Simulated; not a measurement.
Sr2CuO3 under changes of volume

One of the cells (14.415 Å³/atom); the others are scaled copies at fixed shape and fractional positions:

```
Sr Cu O
1.0
    -1.74250    1.95600    6.34400
     1.74250   -1.95600    6.34400
     1.74250    1.95600   -6.34400
Sr Cu O
2 1 3
Direct
  0.85240 0.35240 0.50000
  0.14760 0.64760 0.50000
  0.50000 0.00000 0.50000
  0.00000 0.00000 0.00000
  0.65400 0.15400 0.50000
  0.34600 0.84600 0.50000
```

| Quantity | Value |
| --- | --- |
| Program | unnamed code |
| Functional | PBEsol |
| Dispersion | D4 |
| Potentials or basis | built-in PAW |
| Cutoff | 420 eV (not typed: the program's choice for these potentials) |
| k mesh | 10 × 10 × 10 |
| Occupations | fermi-dirac, width 0.05 eV |
| Spin | no spin polarisation |

```tsv
volume (Å³/atom)	energy over the lowest point (meV/atom)	pressure (GPa)	largest force (eV/Å)
13.550	4.67	4.0	0.226
13.838	0.00	1.2	0.135
14.127	0.02	-1.2	0.132
14.415	4.20	-3.4	0.159
14.703	12.10	-5.3	0.185
14.992	?	?	?
15.280	37.49	-8.6	0.231
```

**Question.** What does the run at 14.992 Å³/atom give?

**Answer.** Energy over the lowest point 23.33 meV/atom; pressure -7.1 GPa; largest force 0.208 eV/Å.

Worked out: A Birch-Murnaghan fit of order 3 (a polynomial in V^(-2/3)) to the other rows has its minimum at 13.98 Å³/atom with B0 = V·E''(V) = 119 GPa and B' = 4.6 at fixed shape and positions, which overstates the stiffness. It gives 23.34 meV/atom at 14.992 Å³/atom, against the run's 23.33, and -dE/dV = -7.1 GPa, against -7.1.

Energies are extrapolated to zero smearing.

Caveats: an odd number of electrons without spin polarisation forces a metal; a magnetic or distorted state may lie lower; the run has no spin polarisation; pairwise dispersion overbinds metals, which lowers pressure and volume; the PAW data sets come from PBE, with cores solved anew for the run's functional, which leaves a small shift of forces and pressure.

Cost: 7 timed runs behind this (PBEsol+D4 single point; inputs of 6 atoms) needed 14 to 17 s of wall time each (median 16 s), on 2 threads of Arm Neoverse V1. Launch command: `dft run input.yaml --threads 2 --pin off --max-ram 5120MiB --backend cpu --events-out ev --progress --plain --runs-dir out`. The hosts were shared with other jobs. The program was a development build.
